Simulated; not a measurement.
The system is YbSe.

```
Yb Se
1.0
     0.00000    2.93350    2.93350
     2.93350    0.00000    2.93350
     2.93350    2.93350    0.00000
Yb Se
1 1
Direct
  0.00000 0.00000 0.00000
  0.50000 0.50000 0.50000
```

Base run:

| Item | Value |
| --- | --- |
| Program | unnamed code |
| Functional | PBEsol |
| Potentials or basis | all-electron LAPW, scalar-relativistic |
| Cutoff | 248 eV (chosen from the basis error) |
| Basis error allowed | 0.001 eV/atom |
| k mesh | 8 × 8 × 8 |
| Occupations | fermi-dirac, width 0.05 eV |
| Spin | collinear spin, ferromagnetic start |
| Starting moments | [1.0, 0.0] μB |
| Hubbard terms | Yb f U = 8 eV |

Its results: band gap on the k mesh 1.17 eV, indirect (least direct gap 1.90 eV); pressure -0.1 GPa; net moment 0.00 μB per cell.

Problem. The run is repeated on the same cell with these changes: hubbard terms from Yb f U = 8 eV to Yb f U = 2 eV. What comes out?

Solution. Band gap on the k mesh none (metal or under the smearing width); pressure -2.2 GPa; net moment 0.00 μB per cell.

Caveats: the magnetic state may not be the lowest; an open f shell can end in a state above the lowest; U is the effective U less J, on atomic orbitals that reach past the spheres; spin-orbit coupling is left out, which moves the levels of the heavy elements.

A k mesh can miss the band edges.

Cost: of two timed runs behind this (inputs of 2 atoms), the shorter took 2.4 min of wall time and the longer 2.7 min, on 2 threads of AMD EPYC 7R43 (Zen 3). Launch command: `dft run input.yaml --threads 2 --pin off --max-ram 6144MiB --backend cpu --events-out ev --progress --plain --runs-dir out`. The hosts were shared, and the program was a development build.
